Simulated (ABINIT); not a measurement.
# CuO (Cccm) in ABINIT: notebook

Aim: see how the results for CuO move with the level of theory and the settings. Levels: LDA, PBEsol. Tasks: relaxation of cell and atoms.

Program: ABINIT 10.8.3 (patched build). These are calculated values, not measurements. Logs are shortened: lines on timing, memory, paths and dates and some standing lists are left out, and cuts for length are marked. The log counts tension as positive stress, the text compression.

## 1. Starting point

It takes space group Cccm (No. 66, orthorhombic). Conventional cell: a = 3.982 Å, b = 4.307 Å, c = 5.156 Å, α = 90.00°, β = 90.00°, γ = 90.00°. Cu (site symmetry 2/m) has 4 O at 1.95 Å as nearest neighbours. O (site symmetry 222) is surrounded by 4 Cu at 1.95 Å.

Measurements of this composition are mostly on another form, of space group No. 15.

## 2. Relaxation of cell and atoms, LDA

Contents of run.abi:

```
# Pseudopotentials
pp_dirpath "./"
pseudos "Cu.LDA_PW-JTH.xml, O.LDA_PW-JTH.xml"

# Structure
acell 3*1.0 Angstrom
rprim
     1.9909680000    -2.1535500000     0.0000000000
     1.9909680000     2.1535500000     0.0000000000
     0.0000000000     0.0000000000     5.1559280000
ntypat 2
znucl 29 8
natom 4
typat 1 1 2 2
xred
     0.5000000000     0.0000000000     0.0000000000
     0.0000000000     0.5000000000     0.5000000000
     0.5000000000     0.5000000000     0.2500000000
     0.5000000000     0.5000000000     0.7500000000
chkprim 0
chksymtnons 0
tolsym 1.0e-6

# Plane-wave basis
ecut 26.0
pawecutdg 48.0

# k points
kptopt 1
ngkpt 6 6 4
nshiftk 1
shiftk 0.0 0.0 0.0

# Exchange and correlation
ixc 7

# Bands and occupations
nband 30
occopt 3
tsmear 0.00183747

# SCF cycle
nstep 100
tolvrs 1.0e-9

# Output
iomode 3
prtwf 0
prtden 0
prteig 0
prtebands 0
enunit 2
prtvol 2

# Relaxation
ionmov 2
ntime 60
tolmxf 0.0002
optcell 2
dilatmx 1.08
ecutsm 0.5
```

Potentials or basis: JTH PAW LDA v2.0.

The run is started by

```sh
$ abinit run.abi > log 2>&1
```

run.abo:

```text
.Version 10.8.3 of ABINIT
 Symmetries : space group Cc c m (# 66); Bravais oC (1-face-center ortho.)
================================================================================
 Values of the parameters that define the memory need of the present run
     intxc =       0    ionmov =       2      iscf =      17    lmnmax =      18
     lnmax =       6     mgfft =      50  mpssoang =       3    mqgrid =    3282
     natom =       4  nloc_mem =       2    nspden =       1   nspinor =       1
    nsppol =       1      nsym =       8    n1xccc =       1    ntypat =       2
    occopt =       3   xclevel =       1
       mpw =        2391          nfft =       45000          nkpt =          39
 PAW method is used; the additional fine FFT grid is defined by:
   mgfftf=        72    nfftf =    115200
================================================================================
================================================================================

--------------------------------------------------------------------------------
------------- Echo of variables that govern the present computation ------------
--------------------------------------------------------------------------------
 -outvars: echo values of preprocessed input variables --------
            acell      1.8897261259E+00  1.8897261259E+00  1.8897261259E+00 Bohr
              amu      6.35460000E+01  1.59994000E+01
          chkprim           0
      chksymtnons           0
          dilatmx      1.08000000E+00
             ecut      2.60000000E+01 Hartree
           ecutsm      5.00000000E-01 Hartree
           enunit           2
           ionmov           2
              ixc           7
         kptrlatt        6    0    0      0    6    0      0    0    4
          kptrlen      3.32539355E+01
            natom           4
            nband          30
            ngfft          30      30      50
          ngfftdg          40      40      72
             nkpt          39
            nstep         100
             nsym           8
            ntime          60
           ntypat           2
           occopt           3
          optcell           2
        pawecutdg      4.80000000E+01 Hartree
           prtden           0
        prtebands           0
           prteig           0
           prtvol           2
            prtwf           0
            rprim      1.9909680000E+00 -2.1535500000E+00  0.0000000000E+00
                       1.9909680000E+00  2.1535500000E+00  0.0000000000E+00
                       0.0000000000E+00  0.0000000000E+00  5.1559280000E+00
          spgroup          66
           tolmxf      2.00000000E-04
           tolsym      1.00000000E-06
           tolvrs      1.00000000E-09
           tsmear      1.83747000E-03 Hartree
            typat      1  1  2  2
           useylm           1
           xangst      9.9548400000E-01 -1.0767750000E+00  0.0000000000E+00
                       9.9548400000E-01  1.0767750000E+00  2.5779640000E+00
                       1.9909680000E+00  0.0000000000E+00  1.2889820000E+00
                       1.9909680000E+00  0.0000000000E+00  3.8669460000E+00
            xcart      1.8811921227E+00 -2.0348098492E+00  0.0000000000E+00
                       1.8811921227E+00  2.0348098492E+00  4.8716459224E+00
                       3.7623842454E+00  0.0000000000E+00  2.4358229612E+00
                       3.7623842454E+00  0.0000000000E+00  7.3074688837E+00
             xred      5.0000000000E-01  1.0264178723E-17  0.0000000000E+00
                       1.0264178723E-17  5.0000000000E-01  5.0000000000E-01
                       5.0000000000E-01  5.0000000000E-01  2.5000000000E-01
                       5.0000000000E-01  5.0000000000E-01  7.5000000000E-01
            znucl       29.00000    8.00000

================================================================================

 chkinp: Checking input parameters for consistency.

================================================================================
== DATASET  1 ==================================================================

--- !DatasetInfo
iteration_state: {dtset: 1, }
dimensions: {natom: 4, nkpt: 39, mband: 30, nsppol: 1, nspinor: 1, nspden: 1, mpw: 2391, }
cutoff_energies: {ecut:  26.0, pawecutdg:  48.0, }
[... 1916 lines left out ...]
 frms,max,avg= 0.0000000E+00 0.0000000E+00   0.000E+00  0.000E+00  0.000E+00 h/b

 cartesian forces (eV/Angstrom) at end:
    1     -0.00000000000000    -0.00000000000000    -0.00000000000000
    2     -0.00000000000000    -0.00000000000000    -0.00000000000000
    3     -0.00000000000000    -0.00000000000000    -0.00000000000000
    4     -0.00000000000000    -0.00000000000000    -0.00000000000000
 frms,max,avg= 0.0000000E+00 0.0000000E+00   0.000E+00  0.000E+00  0.000E+00 e/A
 length scales=  5.392759380188  5.392759380188  9.552796666527 bohr
              =  2.853725365943  2.853725365943  5.055122292887 angstroms
 Fermi (or HOMO) energy (hartree) =   0.20488   Average Vxc (hartree)=  -0.43001
 Eigenvalues (hartree) for nkpt=  39  k points:
 kpt#   1, nband= 30, wtk=  0.00694, kpt=  0.0000  0.0000  0.0000 (reduced coord)
  -3.91752   -3.91750   -2.37199   -2.37199   -2.37034   -2.37004   -2.35960   -2.35960
  -0.53938   -0.48261   -0.12508   -0.01621   -0.01598    0.05005    0.06458    0.06461
   0.06818    0.08182    0.09839    0.10737    0.10746    0.10872    0.11247    0.12664
   0.23046    0.23072    0.26299    0.42796    0.47992    0.69786
      occupation numbers for kpt#   1
   2.00000    2.00000    2.00000    2.00000    2.00000    2.00000    2.00000    2.00000
   2.00000    2.00000    2.00000    2.00000    2.00000    2.00000    2.00000    2.00000
   2.00000    2.00000    2.00000    2.00000    2.00000    2.00000    2.00000    2.00000
   0.00000    0.00000    0.00000    0.00000    0.00000    0.00000
 kpt#   2, nband= 30, wtk=  0.02778, kpt=  0.1667  0.0000  0.0000 (reduced coord)
  -3.91751   -3.91749   -2.37215   -2.37198   -2.37030   -2.37004   -2.35973   -2.35959
  -0.53312   -0.48075   -0.11522   -0.02152   -0.01326    0.00379    0.05664    0.06232
   0.08168    0.08604    0.09098    0.10689    0.10732    0.11879    0.12148    0.12912
   0.21638    0.22843    0.29318    0.44812    0.46420    0.64040
      occupation numbers for kpt#   2
   2.00000    2.00000    2.00000    2.00000    2.00000    2.00000    2.00000    2.00000
[... 358 lines left out ...]
      occupation numbers for kpt#  38
   2.00000    2.00000    2.00000    2.00000    2.00000    2.00000    2.00000    2.00000
   2.00000    2.00000    2.00000    2.00000    2.00000    2.00000    2.00000    2.00000
   2.00000    2.00000    2.00000    2.00000    2.00000    2.00000    2.00000    2.00000
   1.99987    1.99987    0.00000    0.00000    0.00000    0.00000
 kpt#  39, nband= 30, wtk=  0.00694, kpt=  0.5000  0.5000  0.5000 (reduced coord)
  -3.91744   -3.91744   -2.37260   -2.37260   -2.37007   -2.37007   -2.36008   -2.36008
  -0.47920   -0.47920   -0.03263   -0.03263   -0.02997   -0.02997   -0.01761   -0.01761
   0.08554    0.08554    0.11089    0.11089    0.12603    0.12603    0.14862    0.14862
   0.18579    0.18579    0.34049    0.34049    0.60957    0.60957
      occupation numbers for kpt#  39
   2.00000    2.00000    2.00000    2.00000    2.00000    2.00000    2.00000    2.00000
   2.00000    2.00000    2.00000    2.00000    2.00000    2.00000    2.00000    2.00000
   2.00000    2.00000    2.00000    2.00000    2.00000    2.00000    2.00000    2.00000
   1.99994    1.99994    0.00000    0.00000    0.00000    0.00000
 Fermi (or HOMO) energy (eV) =   5.57514   Average Vxc (eV)= -11.70113
 Eigenvalues (   eV  ) for nkpt=  39  k points:
 kpt#   1, nband= 30, wtk=  0.00694, kpt=  0.0000  0.0000  0.0000 (reduced coord)
-106.60102 -106.60053  -64.54516  -64.54515  -64.50020  -64.49195  -64.20803  -64.20801
 -14.67730  -13.13242   -3.40363   -0.44110   -0.43492    1.36206    1.75743    1.75814
   1.85526    2.22656    2.67741    2.92171    2.92400    2.95855    3.06040    3.44614
   6.27119    6.27830    7.15638   11.64538   13.05927   18.98968
 kpt#   2, nband= 30, wtk=  0.02778, kpt=  0.1667  0.0000  0.0000 (reduced coord)
-106.60075 -106.60032  -64.54962  -64.54490  -64.49925  -64.49210  -64.21161  -64.20773
 -14.50689  -13.08178   -3.13524   -0.58553   -0.36069    0.10307    1.54130    1.69587
   2.22269    2.34120    2.47567    2.90875    2.92029    3.23244    3.30572    3.51344
   5.88806    6.21584    7.97790   12.19390   12.63152   17.42609
 kpt#   3, nband= 30, wtk=  0.02778, kpt=  0.3333  0.0000  0.0000 (reduced coord)
-106.60020 -106.59992  -64.55853  -64.54439  -64.49697  -64.49277  -64.21879  -64.20715
 -14.13707  -12.97829   -2.54332   -1.57206   -0.71886   -0.19860    1.23706    1.30774
   1.92024    2.57649    2.75764    2.91201    3.04952    3.46828    3.57790    3.73208
   5.69916    6.09275    9.31963   10.53691   14.53744   14.71665
 kpt#   4, nband= 30, wtk=  0.01389, kpt=  0.5000  0.0000  0.0000 (reduced coord)
-106.59991 -106.59975  -64.56298  -64.54414  -64.49496  -64.49396  -64.22237  -64.20686
[... 163 lines left out ...]
 kpt#  37, nband= 30, wtk=  0.02778, kpt=  0.5000  0.3333  0.5000 (reduced coord)
-106.59916 -106.59912  -64.56213  -64.55739  -64.49336  -64.49314  -64.22138  -64.21751
 -13.20650  -13.09732   -1.19247   -1.08159   -0.87602   -0.87220   -0.20172    0.27088
   2.39792    2.42274    2.97427    3.02377    3.15699    3.25725    3.66913    3.97872
   5.18093    5.19971    9.44249   10.04093   16.31593   16.36902
 kpt#  38, nband= 30, wtk=  0.01389, kpt= -0.3333  0.3333  0.5000 (reduced coord)
-106.59937 -106.59937  -64.55770  -64.55770  -64.49364  -64.49364  -64.21783  -64.21783
 -13.27194  -13.27194   -1.29045   -1.29045   -0.50811   -0.50811   -0.00210   -0.00210
   2.50580    2.50580    2.84609    2.84609    3.37328    3.37328    3.58317    3.58317
   5.09196    5.09196   10.13255   10.13255   16.93620   16.93620
 kpt#  39, nband= 30, wtk=  0.00694, kpt=  0.5000  0.5000  0.5000 (reduced coord)
-106.59891 -106.59891  -64.56180  -64.56180  -64.49287  -64.49287  -64.22106  -64.22106
 -13.03976  -13.03976   -0.88792   -0.88792   -0.81543   -0.81543   -0.47927   -0.47927
   2.32762    2.32762    3.01747    3.01747    3.42953    3.42953    4.04423    4.04423
   5.05565    5.05565    9.26527    9.26527   16.58734   16.58734
 Total charge density [el/Bohr^3]
)     Maximum=    3.5967E+00  at reduced coord.    0.0000    0.5000    0.5000
)Next maximum=    3.5967E+00  at reduced coord.    0.5000    0.0000    0.0000
)     Minimum=    6.4308E-03  at reduced coord.    0.0000    0.5000    0.0000
)Next minimum=    6.4308E-03  at reduced coord.    0.5000    0.0000    0.5000
   Integrated=    5.0000E+01

--- !EnergyTerms
iteration_state     : {dtset: 1, itime: 14, icycle: 1, }
comment             : Components of total free energy in Hartree
kinetic             :  3.69377278555534E+01
hartree             :  1.07636003091950E+02
xc                  : -1.12205661801169E+01
Ewald energy        : -2.44143294372530E+02
psp_core            :  1.47154630952875E+01
local_psp           : -2.70963814174490E+02
PAW spherical_terms : -6.13975240445808E+01
internal            : -4.28436004728926E+02
'-kT*entropy'       : -5.49955767900269E-04
total_energy        : -4.28436554684694E+02
total_energy_eV     : -1.16583525714226E+04
...

--- !EnergyTermsDC
iteration_state     : {dtset: 1, itime: 14, icycle: 1, }
comment             : '"Double-counting" decomposition of free energy'
band_energy         : -4.41160570038036E+01
Ewald energy        : -2.44143294372530E+02
psp_core            :  1.47154630952875E+01
xc_dc               : -1.04228968391546E+02
PAW spherical_terms : -5.06631553746326E+01
internal            : -4.28436012047225E+02
'-kT*entropy'       : -5.49955767900269E-04
total_energy_dc     : -4.28436562002992E+02
total_energy_dc_eV  : -1.16583527705636E+04
...

--- !EnergyTermsWithPAWCore
iteration_state     : {dtset: 1, itime: 14, icycle: 1, }
comment             : 'Components of total free energy, including PAW core contributions'
Total energy        : -3.45443889869338E+03
Total energy DC     : -3.45443890601168E+03
Total energy (eV)   : -9.40000711354867E+04
Total energy DC (eV): -9.40000713346278E+04
...

 Cartesian components of stress tensor (hartree/bohr^3)
  sigma(1 1)=  1.43522164E-07  sigma(3 2)=  0.00000000E+00
  sigma(2 2)= -1.37409752E-06  sigma(3 1)=  0.00000000E+00
  sigma(3 3)= -1.24202948E-06  sigma(2 1)=  0.00000000E+00

-Cartesian components of stress tensor (GPa)         [Pressure=  2.4249E-02 GPa]
- sigma(1 1)=  4.22256784E-03  sigma(3 2)=  0.00000000E+00
- sigma(2 2)= -4.04273449E-02  sigma(3 1)=  0.00000000E+00
- sigma(3 3)= -3.65417688E-02  sigma(2 1)=  0.00000000E+00

== END DATASET(S) ==============================================================
================================================================================

 -outvars: echo values of variables after computation  --------
            acell      5.3927593802E+00  5.3927593802E+00  9.5527966665E+00 Bohr
           etotal     -4.2843656200E+02
            fcart     -0.0000000000E+00 -0.0000000000E+00 -0.0000000000E+00
                      -0.0000000000E+00 -0.0000000000E+00 -0.0000000000E+00
                      -0.0000000000E+00 -0.0000000000E+00 -0.0000000000E+00
                      -0.0000000000E+00 -0.0000000000E+00 -0.0000000000E+00
            rprim      7.0808642804E-01 -7.0612577522E-01  0.0000000000E+00
                       7.0808642804E-01  7.0612577522E-01  0.0000000000E+00
                       0.0000000000E+00  0.0000000000E+00  1.0000000000E+00
           strten      1.4352216365E-07 -1.3740975222E-06 -1.2420294769E-06
                       0.0000000000E+00  0.0000000000E+00  0.0000000000E+00
           xangst      1.0103421005E+00 -1.0075445181E+00  3.9562262156E-31
                       1.0103421005E+00  1.0075445181E+00  2.5275611464E+00
                       2.0206842010E+00  0.0000000000E+00  1.2637805732E+00
                       2.0206842010E+00  0.0000000000E+00  3.7913417197E+00
             xred      5.0000000000E-01  1.0264178723E-17  7.8261731100E-32
                       1.0264178723E-17  5.0000000000E-01  5.0000000000E-01
                       5.0000000000E-01  5.0000000000E-01  2.5000000000E-01
                       5.0000000000E-01  5.0000000000E-01  7.5000000000E-01
 Calculation completed.
```

Run time: 24 min. Hardware: 1 thread of Arm Neoverse V1, shared host; peak memory 0.17 GiB.

What came out:

```yaml
Free_energy: -11658.3528 eV
Relaxed_volume: 10.29 Å³/atom
Relaxed_cell: a = 2.854 Å, b = 2.854 Å, c = 5.055 Å, α = 90.00°, β = 90.00°, γ = 89.84°
Space_group_after_relaxing_to_0.05_Å: P4_2/mmc (No. 131)
Energy_gained_by_relaxing: 31.5 meV/atom
Ionic_steps: 14
Pressure_after_relaxing: 0.0 GPa
Band_gap_on_the_k_mesh: none (metal or under the smearing width)
Valence_electrons_inside_the_program's_atomic_spheres: Cu 17.37; O 4.52
```

The path:
```csv
step,energy change (eV),largest force (eV/Å),pressure (GPa),volume (Å³)
1,0.0000,0.0000,-11.80,44.21
2,-0.0915,0.0000,-6.15,42.64
3,-0.1194,0.0000,0.71,41.09
4,-0.1205,0.0000,-0.04,41.22
5,-0.1215,0.0000,-0.45,41.27
6,-0.1226,0.0000,-0.44,41.20
7,-0.1229,0.0000,-0.15,41.12
8,-0.1231,0.0000,0.10,41.05
9,-0.1234,0.0000,0.36,41.00
10,-0.1240,0.0000,0.71,40.95
11,-0.1250,0.0000,1.02,40.91
12,-0.1256,0.0000,0.80,40.98
13,-0.1260,0.0000,0.16,41.14
14,-0.1261,0.0000,0.02,41.17
```

Final structure:
```
CELL_PARAMETERS angstrom
2.02068 -2.01509 0.00000
2.02068 2.01509 0.00000
0.00000 0.00000 5.05512
ATOMIC_POSITIONS crystal
Cu 0.50000 0.00000 0.00000
Cu 0.00000 0.50000 0.50000
O 0.50000 0.50000 0.25000
O 0.50000 0.50000 0.75000
```

Caveat: the run has no spin polarisation; semilocal functionals often make such compounds metallic where correlation or magnetic order opens a gap, which also shifts bond lengths.

[end of part 1 of 2]
